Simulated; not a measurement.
PtSeS (P3m1) from a database of computed structures: a single-point calculation in a PAW code (r2SCAN). The cell was relaxed with r2SCAN+rVV10 and then strained (epitaxial -2.59 % in the xy plane, free normal strain +6.33 %), with the atoms relaxed again with r2SCAN+rVV10; k points keep the names of the unstrained zone.

```yaml
crystal:
  lattice:
    - [3.5475926497, 0.0, 0.0]
    - [-1.7737963249, 3.0723053569, 0.0]
    - [0.0, 0.0, 5.4996630835]
  atoms:
    - { symbol: Pt, position: [0.3333333333, 0.6666666667, 0.0079650317] }
    - { symbol: Se, position: [0.0, 0.0, 0.7565747078] }
    - { symbol: S, position: [0.6666666667, 0.3333333333, 0.2354602605] }
kpoints:
  mp_grid: { grid: [12, 12, 6] }
  band_path:
    path:
      - [0.0, 0.0, 0.0]
      - [0.5, 0.0, 0.0]
      - [0.3333333333, 0.3333333333, 0.0]
      - [0.0, 0.0, 0.5]
      - [0.5, 0.0, 0.5]
      - [0.3333333333, 0.3333333333, 0.5]
      - [0.0, 0.25, 0.3333333333]
      - [0.0, 0.15625, 0.171875]
      - [0.0, 0.270833, 0.317708]
    npoints: 1
hamiltonian:
  xc: r2scan
scf:
  occupations: { method: fixed }
  n_extra_bands: 4
output:
  forces: true
  stress: true
  eigenvalues: true
  write_density: true
  write_potential: true
  elf: true
  volumetric_format: npy
```

In the abridged output below, numbers in square brackets stand for lines, or ends of lines, that were taken out.
```
Functional definition: r2SCAN
Crystal: 3 atoms, lattice volume = 59.942 Å³
Basis set: ecut = 500 eV, 1533 PW (Γ)
Bands: 24, of which v1, the nominal top of the filled ones, is band 20 counted from 1 (19 counted from 0)
Symmetry: 6 space group operations
Space group: P3m1 (ITA 156)
k-points: 100 of 864 (time reversal used)
preconditioner: auto → Resta (q_TF=auto, 2.550 Å⁻¹)  ε∞=6.0  [insulator: Δε(μ)=0.688 eV  ℏωp=22.5 eV]
SCF 1 converged in 7 iterations: F = -18921.990808 eV  dr2 = 7.83e-8
Free energy (F): -18921.990808 eV
Fermi energy:    11.050216 eV
--- Forces (eV/Å), atoms counted from 1 ---
[1]
--- Stress (GPa, compression-positive) ---
        6.125923       0.000000       0.000000
        0.000000       6.125923       0.000000
        0.000000       0.000000       1.301660
  P = ⅓ Tr σ = 4.5178 GPa (45.178 kbar)
--- Band table (eV; the first three rows and the last of 100) ---
  k-point 0: bands = […, 7.2268, 7.2268, 8.6657, 10.4140, 10.4140, 11.0371, 13.5152, 13.5152, 16.3952, 16.9395]
  k-point 1: bands = […, 7.2240, 7.2240, 8.6340, 10.3626, 10.3626, 10.6632, 13.6186, 13.6186, 16.5165, 17.3807]
  k-point 2: bands = […, 7.2186, 7.2186, 8.5072, 9.9890, 10.2658, 10.2658, 13.8266, 13.8266, 16.8164, 18.2263]
  k-point 99: bands = […, 6.5842, 6.8127, 7.2602, 7.7647, 9.0510, 9.2181, 12.9540, 13.5343, 18.2339, 18.9302]
```

Question: What stood in the gaps? They hold the forces.

Answer:
```
[1]
  atom   1  Pt      0.00000      0.00000      0.00626
  atom   2  Se      0.00000      0.00000      0.03347
  atom   3  S       0.00000      0.00000    -0.03963
```

Levels at the listed points, from bands.tsv (eV from the Fermi energy, bands near the gap, counted from 0):
```tsv
# k_distance	band_15	band_16	band_17	band_18	band_19	band_20	band_21	band_22	band_23
# fermi_ev = 11.050216
# [0, 0, 0] at k_distance = 0.000000
# [0.5, 0, 0] at k_distance = 1.022552
# [0.3333333333, 0.3333333333, 0] at k_distance = 1.612923
# [0, 0, 0.5] at k_distance = 2.924586
# [0.5, 0, 0.5] at k_distance = 3.947138
# [0.3333333333, 0.3333333333, 0.5] at k_distance = 4.537509
# [0, 0.25, 0.3333333333] at k_distance = 5.341373
# [0, 0.15625, 0.171875] at k_distance = 5.607428
# [0, 0.270833, 0.317708] at k_distance = 5.894954
# levels_relative_to = fermi_ev
0.000	-3.823	-2.385	-0.636	-0.636	-0.013	2.465	2.465	5.345	5.889
1.023	-3.272	-3.109	-2.954	-2.695	-2.478	1.725	2.735	5.614	6.689
1.613	-4.476	-3.488	-2.840	-1.471	-1.247	0.744	1.105	5.078	9.150
2.925	-3.834	-2.677	-1.355	-0.830	-0.830	2.882	2.882	5.955	7.590
3.947	-3.321	-3.102	-2.682	-2.368	-1.574	2.010	2.565	4.956	5.755
4.538	-4.238	-3.790	-3.285	-1.999	-1.832	1.904	2.484	7.184	7.880
5.341	-4.049	-3.125	-1.372	-0.843	-0.236	0.774	1.915	5.547	7.322
5.607	-3.994	-2.821	-1.360	-0.613	0.006	1.624	2.103	6.324	7.015
5.895	-4.023	-3.179	-1.441	-0.954	-0.279	0.739	1.918	5.395	7.150
```
In order the rows are Γ, M, K, A, L, H, (0, 1/4, 1/3), (0, 0.156, 0.172), (0, 0.271, 0.318).

Run as `dft run input.yaml --threads 4 --pin off --max-ram 4608MiB --backend cpu --events-out ev --progress --plain --runs-dir out`. It took 13 s on 4 threads of Intel(R) Xeon(R) Processor @ 2.70GHz, on a shared host; peak host memory 0.65 GiB.

The values are computed, spin-unpolarised, and not measurements.

No spin-orbit coupling is included; it can move band edges with weight on the heavy atoms by tenths of an eV.
